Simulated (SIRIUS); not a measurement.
# HfB (P1) in SIRIUS: further runs

Aim: see how the results for HfB move with the level of theory and the settings. Levels: PBE+D3(BJ), PBE+D4. Tasks: relaxation of the atoms.

Everything below comes from runs of SIRIUS 7.12.0. Logs are shortened: lines on timing, memory, paths and dates and some standing lists are left out, and cuts for length are marked. The log counts tension as positive stress, the text compression.

### 1 The cell of the first run

The typed cell holds 2 atoms: a = 3.267 Å, b = 3.267 Å, c = 3.267 Å, α = 60.00°, β = 60.00°, γ = 60.00°.

### 2 Relaxation of the atoms, PBE+D3(BJ) (atoms moved at random)

run.py reads:

```python
import json, subprocess
import numpy as np
from ase.io import read
from ase.units import Bohr, Hartree
from ase.calculators.calculator import Calculator, all_changes, SCFError
from ase.optimize import BFGS
from ase.calculators.mixing import SumCalculator
from dftd3.ase import DFTD3

class Sirius(Calculator):
    """Writes sirius.json, runs sirius.scf and reads output.json. Species files lie in the folder."""
    implemented_properties = ["energy", "free_energy", "forces", "magmom", "magmoms"]

    def __init__(self, settings, start):
        super().__init__()
        self.settings, self.start, self.warm = settings, start, False

    def run(self, atoms, settings, task):
        symbols = atoms.get_chemical_symbols()
        types = sorted(set(symbols))
        spin = settings["parameters"]["num_mag_dims"] > 0
        rows = {t: [] for t in types}
        for s, x, m in zip(symbols, atoms.get_scaled_positions(wrap=False), atoms.get_initial_magnetic_moments()):
            rows[s].append(list(x) + ([0, 0, m] if spin else []))
        cell = dict(lattice_vectors=(atoms.cell[:] / Bohr).tolist(), atom_types=types,
                    atom_files={t: t + ".json" for t in types}, atoms=rows)
        with open("sirius.json", "w") as f:
            json.dump(dict(settings, unit_cell=cell), f, indent=1)
        with open("sirius.log", "a") as log:
            subprocess.run(["sirius.scf", "--input=sirius.json", "--output=output.json", f"--task={task}"],
                           stdout=log, stderr=log, check=True)
        with open("output.json") as f:
            return json.load(f)["ground_state"], np.argsort(np.argsort(symbols, kind="stable"))

    def calculate(self, atoms=None, properties=["energy"], system_changes=all_changes):
        super().calculate(atoms, properties, system_changes)
        if not self.warm or "cell" in system_changes:
            loose = dict(self.settings, parameters={**self.settings["parameters"], **self.start})
            self.run(atoms, loose, task=0)  # loose LDA density as the start
            self.warm = True
        gs, order = self.run(atoms, self.settings, task=1)
        if not gs["converged"]:
            raise SCFError("SIRIUS did not converge")
        e = gs["energy"]
        free = e["free"] * Hartree  # E - TS, whose slope the forces are
        self.results = dict(energy=free, free_energy=free,
                            forces=np.array(gs["forces"])[order] * Hartree / Bohr)
        if "magnetisation" in gs:
            self.results["magmom"] = gs["magnetisation"]["total"][2]
            self.results["magmoms"] = np.array(gs["magnetisation"]["atoms"])[order, 2]
        self.gap, self.fermi = gs["band_gap"] * Hartree, gs["efermi"] * Hartree

settings = {'control': {'processing_unit': 'cpu',
             'std_evp_solver_name': 'lapack',
             'gen_evp_solver_name': 'lapack',
             'verbosity': 1,
             'print_forces': True,
             'ortho_rf': True,
             'use_second_variation': True,
             'rmt_max': 3.0},
 'parameters': {'electronic_structure_method': 'full_potential_lapwlo',
                'xc_functionals': ['XC_GGA_X_PBE', 'XC_GGA_C_PBE'],
                'core_relativity': 'dirac',
                'valence_relativity': 'iora',
                'num_fv_states': 25,
                'smearing': 'fermi_dirac',
                'smearing_width': 0.0018374661,
                'pw_cutoff': 22,
                'gk_cutoff': 4.25,
                'lmax_apw': 11,
                'lmax_rho': 8,
                'lmax_pot': 8,
                'num_mag_dims': 0,
                'auto_rmt': 0,
                'ngridk': [6, 6, 6],
                'shiftk': [0, 0, 0],
                'num_dft_iter': 80,
                'energy_tol': 1e-07,
                'density_tol': 1e-05,
                'use_symmetry': True},
 'settings': {'tol_ne': 1e-10},
 'iterative_solver': {'type': 'exact'},
 'mixer': {'type': 'anderson', 'beta': 0.5, 'max_history': 8}}
start = {'xc_functionals': ['XC_LDA_X', 'XC_LDA_C_PW'],
 'ngridk': [2, 2, 2],
 'gk_cutoff': 3.4,
 'smearing': 'fermi_dirac',
 'smearing_width': 0.0055,
 'energy_tol': 0.01,
 'density_tol': 0.05,
 'num_dft_iter': 30}

from ase import Atoms
atoms = Atoms(['Hf', 'B'],
              cell=[[0.0, 2.31, 2.31], [2.31, 0.0, 2.31], [2.31, 2.31, 0.0]],
              scaled_positions=[[0.496794, 0.511414, 0.508457], [-0.009645, -0.005392, -0.007183]], pbc=True)
sirius = Sirius(settings, start)
dispersion = DFTD3(method="pbe", damping="d3bj")
atoms.calc = SumCalculator([sirius, dispersion])

opt = BFGS(atoms, trajectory="relax.traj")
done = opt.run(fmax=0.03, steps=20)
print("converged", done)
print("scaled positions")
print(atoms.get_scaled_positions())
print("gap", sirius.gap, "eV")
result = dict(done=bool(done), free_energy=atoms.get_potential_energy(), forces=atoms.get_forces().tolist())
result.update(gap=sirius.gap, fermi=sirius.fermi, **{k: np.array(v).tolist() for k, v in sirius.results.items() if "mag" in k})
result['dispersion'] = dispersion.get_potential_energy(atoms)
with open("result.json", "w") as f:
    json.dump(result, f)
```

Potentials or basis: all-electron FP-LAPW, apw+lo standard.

Launch:

```console
$ OMP_NUM_THREADS=1 python run.py
```

Log:

```text
Step     Time          Energy          fmax
BFGS:    0  -411510.519363        1.292548
BFGS:    1  -411510.558364        0.826704
BFGS:    2  -411510.586382        0.034859
BFGS:    3  -411510.586434        0.000520
converged True
scaled positions
[[4.93570704e-01 5.03013555e-01 5.00639345e-01]
 [9.93576475e-01 3.00406866e-03 6.30579217e-04]]
gap 0.0 eV
```

sirius.log (last run):

```text
[info] SIRIUS version : 7.12.0
[info] number of MPI ranks           : 1
[info] MPI grid                      : 1 1
[info] maximum number of OMP threads : 1
[fft] FFT context for density and potential
[fft] =====================================
[fft]   plane wave cutoff                     : 22
[fft]   grid size                             : 48 48 48   total : 110592
[fft]   grid limits                           : -23 24   -23 24   -23 24
[fft]   number of G-vectors within the cutoff : 29939
[fft]   number of G-shells                    : 814
[fft] FFT context for coarse grid
[fft] =====================================
[fft]   plane wave cutoff                     : 8.5
[fft]   grid size                             : 20 20 20   total : 8000
[fft]   grid limits                           : -9 10   -9 10   -9 10
[fft]   number of G-vectors within the cutoff : 1759
[fft]   number of G-shells                    : 69
[unit cell] lattice vectors
[unit cell]   a1 :       0.0000000000      4.3652673507      4.3652673507
[unit cell]   a2 :       4.3652673507      0.0000000000      4.3652673507
[unit cell]   a3 :       4.3652673507      4.3652673507      0.0000000000
[unit cell] reciprocal lattice vectors
[unit cell]   b1 :      -0.7196793234      0.7196793234      0.7196793234
[unit cell]   b2 :       0.7196793234     -0.7196793234      0.7196793234
[unit cell]   b3 :       0.7196793234      0.7196793234     -0.7196793234
[unit cell] unit cell volume :       166.36521948 [a.u.^3]
[unit cell] 1/sqrt(omega)    :         0.07752981
[unit cell] MT volume        :        67.98789358 (40.87%)
[unit cell] IT volume        :        98.37732590 (59.13%)
[unit cell] number of atom types : 2
[unit cell] type id : 0 symbol :  B mt_radius :   1.530000 num_atoms : 1
[unit cell] type id : 1 symbol : Hf mt_radius :   2.330000 num_atoms : 1
[unit cell] total number of atoms : 2
[unit cell] number of symmetry classes : 2
[unit cell] minimum bond length:     4.365188
[sym] space group number   : 1
[sym] international symbol : P1
[sym] Hall symbol          : P 1
[sym] space group transformation matrix :
[sym]  -1.0000 -1.0000 -1.0000
[sym]   1.0000  0.0000  0.0000
[sym]   0.0000  0.0000  1.0000
[sym] space group origin shift :
[sym]   0.0000  0.0000  0.0000
[sym] number of space group operations  : 1
[sym] number of magnetic group operations : 1
[sym] metric tensor error: 0.0000e+00
[sym] rotation matrix error: 0.0000e+00
[atom type] label          : B
[atom type] --------------------------------------------------------------------------------
[... 169 lines left out ...]
[print_info]   ik                vk                    weight  num_gkvec   gklo_basis_size
[print_info] --------------------------------------------------------------------------------
[print_info]    0   0.0000   0.0000   0.0000         0.004630        181               286
[print_info]    1   0.1667   0.0000   0.0000         0.009259        214               319
[print_info]    2   0.3333   0.0000   0.0000         0.009259        211               316
[print_info]    3   0.5000   0.0000   0.0000         0.004630        228               333
[print_info]    4   0.0000   0.1667   0.0000         0.009259        214               319
[print_info]    5   0.1667   0.1667   0.0000         0.009259        218               323
[... 104 lines left out ...]
[print_info]  110   0.3333   0.5000   0.5000         0.009259        217               322
[print_info]  111   0.5000   0.5000   0.5000         0.004630        228               333
[find] density tolerance         : 1e-05
[find] total energy tolerance    : 1e-07
[find] iter_solver_tol (initial) : 0.01
[find] iter_solver_tol (target)  : 1e-13
[find] num_dft_iter              : 80
Charges and magnetic moments
atom      charge    core leakage
   0    3.416684    0.000000e+00
   1   69.462597    0.000000e+00

total core leakage    : 0.00000000e+00
interstitial charge   : 4.120716
total charge          : 76.999997
[find] Charges and magnetic moments
[find] --------------------------------------------------------------------------------
[find] atom      charge    core leakage
[find] --------------------------------------------------------------------------------
[find]    0    3.416681    0.000000e+00
[find]    1   69.462595    1.239529e-05
[find] total core leakage    : 1.23952879e-05
[find] interstitial charge   : 4.120715
[find] total charge          : 76.999991
[find] Energy
[find] --------------------------------------------------------------------------------
[find] valence_eval_sum               :     -16.43055152
[find] core_eval_sum                  :   -9216.88529844
[find] kinetic energy                 :   16914.23277779
[find] enuc                           :  -18854.46357398
[find] <rho|V^{XC}>                   :    -410.80093223
[find] <rho|E^{XC}>                   :    -314.10077728
[... 26 lines left out ...]
[find] valence_eval_sum               :     -16.43056644
[find] core_eval_sum                  :   -9216.88532587
[find] kinetic energy                 :   16914.23273723
[find] enuc                           :  -18854.46358763
[find] <rho|V^{XC}>                   :    -410.80092987
[find] <rho|E^{XC}>                   :    -314.10077545
[find] <mag|B^{XC}>                   :       0.00000000
[find] <rho|V^{H}>                    :  -25736.74769968
[find] smearing (-TS)                 :      -0.00044917
[find] SCF correction                 :       0.00006311
[find] Total energy                   :  -15122.70541258 (Ha),  -30245.41082517 (Ry)
[find] Free energy (E-TS)             :  -15122.70586175 (Ha),  -30245.41172350 (Ry)
[find] band gap (eV)                  :       0.00000000
[find] Efermi                         :       0.40209720
[find] iteration : 4, RMS (target) : 3.8243e-06 (1.0000e-05) , energy difference (target) : -5.2023e-10 (1.0000e-07)
[find] converged after 5 SCF iterations!
Warning in function "check_num_electrons" at src/density/density.cpp:1179
wrong number of electrons
  obtained value : 77
  target value : 77
  difference : 1.54842e-05
  total core leakage : 1.23953e-05
    atom class : 0, core leakage : 0
    atom class : 1, core leakage : 1.23953e-05
[find] Charges and magnetic moments
[find] --------------------------------------------------------------------------------
[find] atom      charge    core leakage
[find] --------------------------------------------------------------------------------
[find]    0    3.416680    0.000000e+00
[find]    1   69.462592    1.239529e-05
[find] total core leakage    : 1.23952851e-05
[find] interstitial charge   : 4.120712
[find] total charge          : 76.999985
[find] Energy
[find] --------------------------------------------------------------------------------
[find] valence_eval_sum               :     -16.43056644
[find] core_eval_sum                  :   -9216.88532587
[find] kinetic energy                 :   16914.23273723
[find] enuc                           :  -18854.46358763
[find] <rho|V^{XC}>                   :    -410.80092987
[find] <rho|E^{XC}>                   :    -314.10077545
[find] <mag|B^{XC}>                   :       0.00000000
[find] <rho|V^{H}>                    :  -25736.74769968
[find] smearing (-TS)                 :      -0.00044917
[find] SCF correction                 :       0.00006311
[find] Total energy                   :  -15122.70541258 (Ha),  -30245.41082517 (Ry)
[find] Free energy (E-TS)             :  -15122.70586175 (Ha),  -30245.41172350 (Ry)
[find] band gap (eV)                  :       0.00000000
[find] Efermi                         :       0.40209720
[ground_state]
[ground_state] ==== total Forces in Ha/bohr =====
[ground_state] atom:    0, force:       0.0000097      0.0000015      0.0000019
[ground_state] atom:    1, force:      -0.0000098     -0.0000016     -0.0000020
```

B.json:

```text
{
  "name": "boron",
  "symbol": "B",
  "number": 5,
  "mass": 10.811,
  "rmin": 1e-06,
  "rmt": 1.53,
  "nrmt": 800,
  "rinf": 17.81,
  "core": "",
  "valence": [
    {"basis": [{"enu": 0.27, "dme": 0, "n": 0, "auto": 0}, {"enu": 0.27, "dme": 1, "n": 0, "auto": 0}]},
    {"l": 0, "n": 1, "basis": [{"enu": 0.3159, "dme": 0, "n": 0, "auto": 0}]},
    {"l": 1, "n": 2, "basis": [{"enu": 0.37, "dme": 0, "n": 0, "auto": 0}]},
    {"l": 2, "n": 3, "basis": [{"enu": 0.37, "dme": 0, "n": 0, "auto": 0}]},
    {"l": 3, "n": 4, "basis": [{"enu": 0.37, "dme": 0, "n": 0, "auto": 0}]}
  ],
  "lo": [
    {
      "l": 0,
      "basis": [{"enu": 0.3159, "dme": 0, "n": 0, "auto": 0}, {"enu": 0.3159, "dme": 1, "n": 0, "auto": 0}]
    },
    {
      "l": 0,
      "basis": [{"enu": 0.3159, "dme": 1, "n": 0, "auto": 0}, {"enu": 0.3159, "dme": 2, "n": 0, "auto": 0}]
    },
    {
      "l": 0,
      "basis": [{"enu": -6.0564, "dme": 0, "n": 1, "auto": 1}, {"enu": -6.0564, "dme": 1, "n": 1, "auto": 1}]
    },
    {
      "l": 0,
      "basis": [{"enu": 0.3159, "dme": 0, "n": 0, "auto": 0}, {"enu": 5.4421, "dme": 0, "n": 0, "auto": 0}]
    },
    {"l": 1, "basis": [{"enu": 0.37, "dme": 0, "n": 0, "auto": 0}, {"enu": 0.37, "dme": 1, "n": 0, "auto": 0}]},
    {"l": 1, "basis": [{"enu": 0.37, "dme": 1, "n": 0, "auto": 0}, {"enu": 0.37, "dme": 2, "n": 0, "auto": 0}]},
    {"l": 1, "basis": [{"enu": 0.37, "dme": 0, "n": 0, "auto": 0}, {"enu": 6.2652, "dme": 0, "n": 0, "auto": 0}]},
    {"l": 2, "basis": [{"enu": 0.37, "dme": 0, "n": 0, "auto": 0}, {"enu": 0.37, "dme": 1, "n": 0, "auto": 0}]},
    {"l": 2, "basis": [{"enu": 0.37, "dme": 1, "n": 0, "auto": 0}, {"enu": 0.37, "dme": 2, "n": 0, "auto": 0}]},
    {"l": 2, "basis": [{"enu": 0.37, "dme": 0, "n": 0, "auto": 0}, {"enu": 7.0341, "dme": 0, "n": 0, "auto": 0}]},
    {"l": 3, "basis": [{"enu": 0.37, "dme": 0, "n": 0, "auto": 0}, {"enu": 0.37, "dme": 1, "n": 0, "auto": 0}]}
  ],
  "free_atom": [... radial grid and density of the free atom, the start of the SCF ...]
}
```

It took 7.1 min on 1 thread of Intel Xeon Platinum 8375C at 2.90GHz (Ice Lake), shared host; peak memory 0.71 GiB.

Results:

* Free energy: -411510.5864 eV
* Energy gained by relaxing: 33.5 meV/atom
* Ionic steps: 4
* Band gap on the k mesh: none (metal or under the smearing width)
* Dispersion energy per atom: -0.400 eV

The path:
| step | energy change (eV) | largest force (eV/Å) |
| --- | --- | --- |
| 1 | 0.0000 | 1.2925 |
| 2 | -0.0390 | 0.8267 |
| 3 | -0.0670 | 0.0349 |
| 4 | -0.0671 | 0.0005 |

Final structure:
```
Hf B
1.0
     0.00000    2.31000    2.31000
     2.31000    0.00000    2.31000
     2.31000    2.31000    0.00000
Hf B
1 1
Direct
  0.49357 0.50301 0.50064
  0.99358 0.00300 0.00063
```

Caveat: the k mesh is coarse (spacing up to 0.39 Å⁻¹), so the values aren't converged. Spin-orbit coupling is left out, which matters for the levels of Hf.

### 3 Relaxation of the atoms, PBE+D4 (atoms moved at random)

run.py, as its differences from that of step 2:

```diff
@@ -7,3 +7,3 @@
 from ase.calculators.mixing import SumCalculator
-from dftd3.ase import DFTD3
+from dftd4.ase import DFTD4
 
@@ -99,3 +99,3 @@
 sirius = Sirius(settings, start)
-dispersion = DFTD3(method="pbe", damping="d3bj")
+dispersion = DFTD4(method="pbe")
 atoms.calc = SumCalculator([sirius, dispersion])
```

Potentials or basis: all-electron FP-LAPW, apw+lo standard.

Launch:

```console
$ OMP_NUM_THREADS=1 python run.py
```

Wall time 8 min (1 thread of Intel Xeon Platinum 8375C at 2.90GHz (Ice Lake), shared host); peak memory 0.71 GiB.

Results (log left out):

| Item | Value |
| --- | --- |
| Free energy | -411510.4192 eV |
| Energy gained by relaxing | 33.5 meV/atom |
| Ionic steps | 4 |
| Band gap on the k mesh | none (metal or under the smearing width) |
| Dispersion energy per atom | -0.316 eV |

Step by step:
```csv
step,energy change (eV),largest force (eV/Å)
1,0.0000,1.2921
2,-0.0390,0.8266
3,-0.0670,0.0349
4,-0.0670,0.0005
```

Final structure:
```
Hf B
1.0
     0.00000    2.31000    2.31000
     2.31000    0.00000    2.31000
     2.31000    2.31000    0.00000
Hf B
1 1
Direct
  0.49357 0.50301 0.50064
  0.99358 0.00300 0.00063
```

Caveat: the k mesh is coarse (spacing up to 0.39 Å⁻¹), so the values aren't converged. The run has no spin-orbit coupling, so splittings on Hf are missing.
